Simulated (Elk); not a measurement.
# Sn (Immm) in Elk: further runs

One crystal, Sn, is run at these levels: PBEsol, LDA; tasks: band structure.

Program: Elk 11.2.3 (patched build). These are calculated values, not measurements. Logs are shortened: lines on timing, memory, paths and dates and some standing lists are left out, and cuts for length are marked.

### Step 1. The crystal as given

Symmetry: Immm, No. 71, orthorhombic system. Conventional cell: a = 3.453 Å, b = 3.551 Å, c = 4.677 Å, α = 90.00°, β = 90.00°, γ = 90.00°. Sn (site symmetry mmm) has 12 Sn at 3.41 to 3.55 Å as nearest neighbours.

This isn't the form of Sn at room conditions, which is tetragonal (white tin).

### Step 2. Band structure, PBEsol

elk.in

```
tasks
  0
  21

xctype
  22

rgkmax
  8.0

gmaxvr
  14.0

lmaxapw
  10

lmaxo
  10

nrmtscf
  1.5

nempty
  8

epspot
  1e-06

epsengy
  1e-05

maxscl
  120

stype
  3

swidth
  0.001837466

tforce
  .true.

plot1d
  12 80
  0.0 0.0 0.0
  -0.3862939988 0.3862939988 0.3862939988
  -0.2804352521 0.2804352521 0.4921527456
  0.0 0.0 0.5
  0.25 0.25 0.25
  0.0 0.5 0.0
  0.3862939988 0.6137060012 -0.3862939988
  0.5 0.5 -0.5
  0.0 0.0 0.0
  0.3941412533 -0.3941412533 0.3941412533
  0.5 0.0 0.0
  0.25 0.25 0.25

sppath
  './'

avec
  -3.26268585349 3.35529755140 4.41882596571
  3.26268585349 -3.35529755140 4.41882596571
  3.26268585349 3.35529755140 -4.41882596571

atoms
  1
  'Sn.in'
  1
  0.0000000000 0.0000000000 0.0000000000   0.000 0.000 0.000

ngridk
  11 11 11
```

Sn.in

```
 'Sn'                                       : spsymb
 'tin'                                      : spname
  -50.0000                                  : spzn
   216395.0922                              : spmass
  0.282843E-06    2.6000    49.2770    600    : rminsp, rmt, rmaxsp, nrmt
  17                                        : nstsp
   1   0   1   2.00000  T                   : nsp, lsp, ksp, occsp, spcore
   2   0   1   2.00000  T
   2   1   1   2.00000  T
   2   1   2   4.00000  T
   3   0   1   2.00000  T
   3   1   1   2.00000  T
   3   1   2   4.00000  T
   3   2   2   4.00000  T
   3   2   3   6.00000  T
   4   0   1   2.00000  T
   4   1   1   2.00000  F
   4   1   2   4.00000  F
   4   2   2   4.00000  F
   4   2   3   6.00000  F
   5   0   1   2.00000  F
   5   1   1   1.00000  F
   5   1   2   1.00000  F
   1                                        : apword
    0.1500   0  F                           : apwe0, apwdm, apwve
   0                                        : nlx
   5                                        : nlorb
   0   2                                    : lorbl, lorbord
    0.1500   0  F                           : lorbe0, lorbdm, lorbve
    0.1500   1  F
   1   2                                    : lorbl, lorbord
    0.1500   0  F                           : lorbe0, lorbdm, lorbve
    0.1500   1  F
   2   2                                    : lorbl, lorbord
    0.1500   0  F                           : lorbe0, lorbdm, lorbve
    0.1500   1  F
   1   2                                    : lorbl, lorbord
    0.1500   0  F                           : lorbe0, lorbdm, lorbve
   -3.1993   0  T
   2   2                                    : lorbl, lorbord
    0.1500   0  F                           : lorbe0, lorbdm, lorbve
   -0.9327   0  T
```

Potentials or basis: APW+lo.

Run with:

```bash
OMP_NUM_THREADS=2 elk
```

INFO.OUT:

```text
┌─────────────────────────┐
│ Elk code version 11.2.3 │
└─────────────────────────┘

All units are atomic (Hartree, Bohr, etc.)

┌─────────────────────────────────────────────────┐
│ Ground-state run starting from atomic densities │
└─────────────────────────────────────────────────┘

Lattice vectors :
  -3.262685853       3.355297551       4.418825966
   3.262685853      -3.355297551       4.418825966
   3.262685853       3.355297551      -4.418825966

Reciprocal lattice vectors :
 -0.1427563311E-17  0.9363082127      0.7109564119
  0.9628854247     -0.2791393317E-16  0.7109564119
  0.9628854247      0.9363082127      0.1946321240E-17

Unit cell volume      :    193.4965333
Brillouin zone volume :    1.281936215

Muffin-tin inner radius fraction :   0.1000000000E-01

Nuclei treated as point charges

Species : 1 (Sn)
 parameters loaded from : Sn.in
 name : tin
 nuclear charge    :   -50.00000000
 electronic charge :    50.00000000
 atomic mass :    216395.0922
 muffin-tin radius :    2.600000000
 number of radial points in muffin-tin :    897
 inner part over the whole radius :   0.9999503718E-02
 number on inner part of muffin-tin    :    646
 approximate nuclear radius :   0.8828114845E-04
 number of mesh points to nuclear radius :    336
 atomic positions (lattice), magnetic fields (Cartesian) :
  1 :   0.00000000  0.00000000  0.00000000    0.00000000  0.00000000  0.00000000

Total number of atoms per unit cell :    1
Total muffin-tin volume :    73.62217664
 ratio of muffin-tin to unit cell volume :   0.3804831818

Spin treatment :
 spin-unpolarised

Number of Bravais lattice symmetries :    8
Number of crystal symmetries         :    8
Crystal has inversion symmetry
Real symmetric eigensolver will be used

k-point grid :     11    11    11
k-point offset :    0.000000000       0.000000000       0.000000000
k-point set is reduced with full crystal symmetry group
Total number of k-points :      216

Muffin-tin radius times maximum |G+k| :    8.000000000
 using average radius
Maximum |G+k| for APW functions       :    3.076923077
Maximum (1/2)|G+k|²                   :    4.733727811
Maximum |G| for potential and density :    14.00000000
Constant for pseudocharge density :    9
 order of it for each species :   16
 order of it for pair densities of each species (exact exchange by exxq0 0: 20) :   13
Radial integration step length :    1

G-vector grid sizes :     30    30    30
Number of G-vectors :     8995

Maximum angular momentum used for
 APW functions            :   10
 outer part of muffin-tin :   10
 inner part of muffin-tin :    2

Total nuclear charge    :   -50.00000000
Total core charge       :    30.00000000
Total valence charge    :    20.00000000
Total excess charge     :    0.000000000
Total electronic charge :    50.00000000

Effective Wigner radius, rₛ :   0.9739534305

Number of empty states         :      8
Total number of valence states :     19
Total number of core states    :     30

Third-order local-orbitals added for an l without core states : T
Total number of local-orbitals :     17

Exchange-correlation functional :     22     0     0
 PBEsol, Phys. Rev. Lett. 100, 136406 (2008)
 gradient requirement :    1
 generalised gradient approximation (GGA)

Smearing type :    3
[... 16 lines left out ...]

Energies :
 Fermi                       :     0.12206793358086
 sum of occupied eigenvalues :     -3733.7192906726
 electron kinetic            :      6500.3475187812
 core electron kinetic       :      6264.1257782731
 Coulomb                     :     -12514.417132718
 Coulomb potential           :     -10018.232843092
 nuclear-nuclear             :     -624.13789443862
 electron-nuclear            :     -13774.620515069
 Madelung                    :     -7505.3007111727
 xc potential                :     -215.83396636232
 exchange                    :     -159.45556733865
 correlation                 :     -3.0475740487157
 electron entropic           :    -0.13549051576992E-03
 total energy                :     -6176.5728908152

Density of states at Fermi energy :    11.92890856
 (states/Hartree/unit cell)

Estimated indirect band gap :   0.1010745395E-02
 from k-point 142 to k-point 80
Estimated direct band gap   :   0.2268379434E-01
 at k-point 147

Charges :
 core                        :    30.00000000
 valence                     :    20.00000000
 interstitial                :    2.016312216
 muffin-tins (core leakage)
  species : 1 (Sn)
   atom 1                    :    47.98368778     (  0.6724350367E-04)
 total in muffin-tins        :    47.98368778
 total calculated charge     :    49.99993319
 total charge                :    50.00000000
 error                       :   0.6680906422E-04

┌─────────────────┐
│ Loop number : 2 │
└─────────────────┘

Energies :
 Fermi                       :     0.12293837194575
 sum of occupied eigenvalues :     -3733.6980926561
 electron kinetic            :      6500.3287925288
 core electron kinetic       :      6264.1033998493
 Coulomb                     :     -12514.438030438
 Coulomb potential           :     -10018.224202069
 nuclear-nuclear             :     -624.13789443862
 electron-nuclear            :     -13774.670270583
 Madelung                    :     -7505.3259294030
 xc potential                :     -215.80268311585
 exchange                    :     -159.45665031616
 correlation                 :     -3.0475854292396
 electron entropic           :    -0.13540139534787E-03
 total energy                :     -6176.6136090556

Density of states at Fermi energy :    11.92111275
 (states/Hartree/unit cell)

Estimated indirect band gap :   0.1013175280E-02
 from k-point 142 to k-point 80
Estimated direct band gap   :   0.2268951146E-01
 at k-point 147

Charges :
 core                        :    30.00000000
 valence                     :    20.00000000
 interstitial                :    2.015917148
 muffin-tins (core leakage)
  species : 1 (Sn)
   atom 1                    :    47.98408285     (  0.6721069149E-04)
 total in muffin-tins        :    47.98408285
 total calculated charge     :    49.99993322
 total charge                :    50.00000000
 error                       :   0.6677653646E-04

RMS change in Kohn-Sham potential (target) :   0.5195502858E-01 (  0.1000000000E-05)
Absolute change in total energy (target)   :   0.4071824040E-01 (  0.1000000000E-04)

[... 12 loops left out; their totals and residuals stand in TOTENERGY.OUT and RMSDVS.OUT ...]

┌──────────────────┐
│ Loop number : 15 │
└──────────────────┘

Energies :
 Fermi                       :     0.22359861750814
 sum of occupied eigenvalues :     -3729.8210933736
 electron kinetic            :      6501.5569442378
 core electron kinetic       :      6264.2930172216
 Coulomb                     :     -12515.346090091
 Coulomb potential           :     -10017.654494845
 nuclear-nuclear             :     -624.13789443862
 electron-nuclear            :     -13777.010726999
 Madelung                    :     -7506.5188426688
 xc potential                :     -213.72354276599
 exchange                    :     -159.50911851889
 correlation                 :     -3.0480896380068
 electron entropic           :    -0.12910265741956E-03
 total energy                :     -6176.3464831133

Density of states at Fermi energy :    11.34852939
 (states/Hartree/unit cell)

Estimated indirect band gap :   0.9272550707E-03
 from k-point 142 to k-point 49
Estimated direct band gap   :   0.2309806544E-01
 at k-point 147

Charges :
 core                        :    30.00000000
 valence                     :    20.00000000
 interstitial                :    1.988249175
 muffin-tins (core leakage)
  species : 1 (Sn)
   atom 1                    :    48.01175082     (  0.6518238843E-04)
 total in muffin-tins        :    48.01175082
 total calculated charge     :    49.99993524
 total charge                :    50.00000000
 error                       :   0.6476291440E-04

RMS change in Kohn-Sham potential (target) :   0.4809593972E-08 (  0.1000000000E-05)
Absolute change in total energy (target)   :   0.6024417416E-05 (  0.1000000000E-04)

Convergence targets achieved

┌──────────────────┐
│ Loop number : 16 │
└──────────────────┘

Energies :
 Fermi                       :     0.22359861233830
 sum of occupied eigenvalues :     -3729.8210935976
 electron kinetic            :      6501.5569440662
 core electron kinetic       :      6264.2930170594
 Coulomb                     :     -12515.346090078
 Coulomb potential           :     -10017.654494855
 nuclear-nuclear             :     -624.13789443862
 electron-nuclear            :     -13777.010726981
 Madelung                    :     -7506.5188426500
 xc potential                :     -213.72354280867
 exchange                    :     -159.50911851835
 correlation                 :     -3.0480896380753
 electron entropic           :    -0.12910265775333E-03
 total energy                :     -6176.3464832704

Density of states at Fermi energy :    11.34852941
 (states/Hartree/unit cell)

Estimated indirect band gap :   0.9272551097E-03
 from k-point 142 to k-point 49
Estimated direct band gap   :   0.2309806510E-01
 at k-point 147

Charges :
 core                        :    30.00000000
 valence                     :    20.00000000
 interstitial                :    1.988249179
 muffin-tins (core leakage)
  species : 1 (Sn)
   atom 1                    :    48.01175082     (  0.6518238677E-04)
 total in muffin-tins        :    48.01175082
 total calculated charge     :    49.99993524
 total charge                :    50.00000000
 error                       :   0.6476291271E-04

┌──────────────────────────────┐
│ Self-consistent loop stopped │
└──────────────────────────────┘

Wrote STATE.OUT

Warning : forces can be off the total's slope at a low rgkmax or by a GGA

Forces :
 species :    1 (Sn)
  atom :    1
   Hellmann-Feynman          :     0.00000000    0.00000000    0.00000000
   IBS                       :     0.00000000    0.00000000    0.00000000
   total force               :     0.00000000    0.00000000    0.00000000
   total magnitude           :     0.00000000
```

Wall time 45 s (2 threads of Arm Neoverse V1, shared host); peak memory 0.11 GiB.

Results:

| Property | Result |
| --- | --- |
| Free energy | -168066.9497 eV |
| Band gap along the path | none (metal or under the smearing width) |
| Density of states at the Fermi level | 0.42 states/eV per cell |

Levels at the corners of the path, in eV from the Fermi level:
| point | band 6 | band 7 | band 8 | band 9 | band 10 | band 11 | band 12 | band 13 | band 14 | band 15 |
| --- | --- | --- | --- | --- | --- | --- | --- | --- | --- | --- |
| Γ | -21.43 | -21.40 | -21.36 | -10.76 | 7.03 | 7.18 | 7.58 | 10.95 | 11.12 | 11.63 |
| X | -21.34 | -21.33 | -21.31 | -4.58 | -2.32 | -1.19 | 1.93 | 5.26 | 10.31 | 17.34 |
| L | -21.39 | -21.35 | -21.29 | -4.53 | -1.73 | -1.46 | 0.01 | 9.24 | 10.74 | 13.12 |
| T | -21.32 | -21.31 | -21.28 | -5.22 | -3.57 | 2.07 | 2.44 | 5.52 | 5.92 | 20.34 |
| W | -21.41 | -21.35 | -21.31 | -4.84 | -1.73 | -1.53 | -0.33 | 11.51 | 13.02 | 13.03 |
| R | -21.42 | -21.31 | -21.31 | -6.60 | -4.33 | 4.83 | 5.70 | 9.20 | 9.65 | 10.27 |
| X1 | -21.34 | -21.33 | -21.31 | -4.58 | -2.32 | -1.19 | 1.93 | 5.26 | 10.31 | 17.34 |
| Z | -21.32 | -21.29 | -21.29 | -4.46 | -3.07 | 1.22 | 1.85 | 4.62 | 5.46 | 21.15 |
| Γ | -21.43 | -21.40 | -21.36 | -10.76 | 7.03 | 7.18 | 7.58 | 10.95 | 11.12 | 11.63 |
| Y | -21.34 | -21.32 | -21.31 | -4.72 | -2.45 | -1.17 | 2.43 | 5.74 | 8.91 | 17.95 |
| S | -21.43 | -21.32 | -21.30 | -6.84 | -4.39 | 5.25 | 6.00 | 9.69 | 10.21 | 10.33 |
| W | -21.41 | -21.35 | -21.31 | -4.84 | -1.73 | -1.53 | -0.33 | 11.51 | 13.02 | 13.03 |

Caveat: spin-orbit coupling is left out, which moves the levels of the heavy elements.

### Step 3. Band structure, LDA

elk.in: that of step 2 with these lines changed.

```diff
@@ -5,3 +5,3 @@
 xctype
-  22
+  3
```

Sn.in is that of step 2.

Potentials or basis: APW+lo.

Run with:

```bash
OMP_NUM_THREADS=2 elk
```

Wall time 44 s (2 threads of Arm Neoverse V1, shared host); peak memory 0.11 GiB.

The run converged. Its results:

| Property | Result |
| --- | --- |
| Free energy | -167996.7372 eV |
| Band gap along the path | none (metal or under the smearing width) |
| Density of states at the Fermi level | 0.39 states/eV per cell |

Levels at the corners of the path, in eV from the Fermi level:
```tsv
point	band 6	band 7	band 8	band 9	band 10	band 11	band 12	band 13	band 14	band 15
Γ	-21.40	-21.37	-21.33	-10.79	6.92	7.07	7.46	11.07	11.20	11.71
X	-21.31	-21.29	-21.28	-4.70	-2.30	-1.16	1.90	5.37	10.36	17.35
L	-21.35	-21.32	-21.26	-4.66	-1.71	-1.44	0.05	9.27	10.79	13.18
T	-21.29	-21.27	-21.25	-5.33	-3.54	2.03	2.41	5.60	6.04	20.35
W	-21.37	-21.32	-21.28	-4.97	-1.71	-1.50	-0.29	11.51	13.07	13.08
R	-21.38	-21.28	-21.27	-6.68	-4.29	4.74	5.62	9.25	9.74	10.39
X1	-21.31	-21.29	-21.28	-4.70	-2.30	-1.16	1.90	5.37	10.36	17.35
Z	-21.29	-21.26	-21.26	-4.58	-3.05	1.19	1.82	4.72	5.58	21.18
Γ	-21.40	-21.37	-21.33	-10.79	6.92	7.07	7.46	11.07	11.20	11.71
Y	-21.30	-21.29	-21.27	-4.84	-2.43	-1.14	2.40	5.83	8.96	17.98
S	-21.39	-21.29	-21.27	-6.92	-4.35	5.17	5.91	9.74	10.30	10.45
W	-21.37	-21.32	-21.28	-4.97	-1.71	-1.50	-0.29	11.51	13.07	13.08
```

Caveat: spin-orbit coupling is left out, which moves the levels of the heavy elements.
